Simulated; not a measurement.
# GeS under changes of volume

One of the cells (20.648 Å³/atom); the others are scaled copies at fixed shape and fractional positions:

```
Ge S
1.0
     1.93412   -5.52900    0.00000
     1.93412    5.52900    0.00000
     0.00000    0.00000    3.86175
Ge S
2 2
Direct
  0.13830 0.86170 0.25000
  0.86170 0.13830 0.75000
  0.35090 0.64910 0.25000
  0.64910 0.35090 0.75000
```

Measurements of this composition are mostly on another form, of space group No. 62.

```yaml
Program: an electronic-structure code
Functional: PBEsol
Potentials_or_basis: built-in PAW
Cutoff: "420 eV (not typed: the program's choice for these potentials)"
k_mesh: 7 × 7 × 7
Occupations: fermi-dirac, width 0.05 eV
Spin: no spin polarisation
```

```tsv
volume (Å³/atom)	energy over the lowest point (meV/atom)	pressure (GPa)	gap on the mesh (eV)	largest force (eV/Å)
19.409	4.57	2.4	0.49	0.592
19.822	?	?	?	?
20.235	0.00	-0.6	0.64	0.299
20.648	3.08	-1.8	0.72	0.169
21.061	9.28	-3.0	0.78	0.049
21.474	18.29	-4.0	0.85	0.174
21.887	29.82	-4.9	0.91	0.299
```

Task: What does the run at 19.822 Å³/atom give?

Result: Energy over the lowest point 0.37 meV/atom; pressure 0.9 GPa; gap on the mesh 0.57 eV; largest force 0.438 eV/Å.

Worked out: A Birch-Murnaghan fit of order 3 (a polynomial in V^(-2/3)) to the other rows has its minimum at 20.07 Å³/atom with B0 = V·E''(V) = 68 GPa and B' = 4.1 at fixed shape and positions, which overstates the stiffness. It gives 0.37 meV/atom at 19.822 Å³/atom, against the run's 0.37, and -dE/dV = 0.9 GPa, against 0.9. A straight line through the other rows of the gap, of slope 3.5 eV per unit of ln V, gives 0.57 eV, against the run's 0.57.

Energies are extrapolated to zero smearing.

Caveats: odd divisions of the mesh miss points on the zone boundary, where band edges often lie, so the gap on the mesh can be too wide; the PAW data sets come from PBE, with cores solved anew for the run's functional, which leaves a small shift of forces and pressure.

A mesh can miss the band edges. Spin-orbit coupling on Ge is left out.

Time and hardware: 7 timed runs behind this (PBEsol single point; inputs of 4 atoms) took 3.8 to 5.3 s of wall time each (median 4.1 s), on one thread of Intel Xeon at 2.3 GHz. Launch command: `dft run input.yaml --threads 1 --pin off --max-ram 3584MiB --backend cpu --events-out ev --progress --plain --runs-dir out`. The hosts were shared, so the times are rough. The program was a development build.
